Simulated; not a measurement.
## LaCoO$_{3}$: predicting SCF behaviour

We look at LaCoO$_{3}$: a measured crystal structure (space group Pm-3m), with 5 atoms per cell. Source: COD entry 4124852; the sample's temperature and pressure aren't taken into account, and it need not be the stable phase.

```
La Co O
1.0
     3.82000    0.00000    0.00000
     0.00000    3.82000    0.00000
     0.00000    0.00000    3.82000
La Co O
1 1 3
Direct
  0.00000 0.00000 0.00000
  0.50000 0.50000 0.50000
  0.50000 0.50000 0.00000
  0.00000 0.50000 0.50000
  0.50000 0.00000 0.50000
```

Numbers behind element symbols give the atom's place in this list.

These are results of an electronic-structure code, DFT, PBE, PAW, plane waves, scalar-relativistic, not measurements.

| Setting | Value |
| --- | --- |
| Plane-wave cutoff | 420 eV |
| k-point mesh | 6×6×6 (Γ-centred) |
| Occupations | Gaussian smearing, 0.05 eV |
| Valence electrons | 46 |
| Spin | collinear, starting moments Co2 3.00 μB |

Moments by site are taken inside atomic spheres; the rest lies between them.

The starting density is a sum of atomic densities. β is the mixing step of the charge; the magnetisation has a step of its own, which the program sets unless it is named.

A semilocal functional without U tends to delocalise d and f electrons, and can give a metal where the real compound is an insulator. With one magnetic atom in the cell its copies can only be parallel; orders in a larger cell may lie lower. Only one magnetic start was run, with no search, so the state need not be the lowest.

Default run: converged in 17 iterations, spin-polarised, site moments Co2 1.28 μB, total 1.49 μB per cell, no gap on the k-mesh. The search for lower states is off, and runs that name a mixer don't switch to direct minimisation.

(1) What happens with linear mixing, β 0.4, Kerker (limit 60 iterations)?

(2) Outcome with 1 band beyond the filled ones (limit 60 iterations)?

(3) Change to 2 bands beyond the filled ones (limit 60 iterations). Does it converge, and to what?

(4) Outcome with Fermi–Dirac width 0.001 eV, no switch to direct minimisation (limit 60 iterations)?

(5) Change to Broyden, β 0.3, history 8, no preconditioner (limit 60 iterations). Does it converge, and to what?

(6) Rank these settings by the iterations they needed, fewest first.
A. Broyden, β 0.3, history 8, no preconditioner
B. 2 bands beyond the filled ones
C. linear mixing, β 0.4, Kerker
D. direct minimisation
E. default SCF settings

Answers

(1) Converged in 34 iterations: the same free energy.

(2) Input refused. inconsistent input (scf.n_extra_bands): n_bands = 24 cannot host the net starting moment |Σ_I m_I| = 3.0000 μB: with N_el = 46 the majority spin channel must hold (N_el + |M|)/2 = 24.5000 electrons at no more than one per band — at least 25 bands (24 bands cap the reachable moment at 2·n_bands − N_el = 2.0000 μB) [...]

(3) Converged in 15 iterations: the same free energy.

(4) Converged in 13 iterations: free energy shifted by +0.8 meV/atom, zero-width estimate unchanged.

(5) Converged in 36 iterations: the same free energy.

(6) D (12), B (15), E (17), C (34), A (36).

Timing: 6 of the runs behind this (inputs of 5 atoms) took 1.7 to 4.9 s of wall time each (median 2.8 s), on 2 threads of Intel Xeon 6975P-C (Granite Rapids). Launch command: `dft run input.yaml --threads 2 --pin off --max-ram 5120MiB --backend cpu --events-out ev --progress --plain --runs-dir out`. The machines were shared, so the times are rough. The program was a development build.
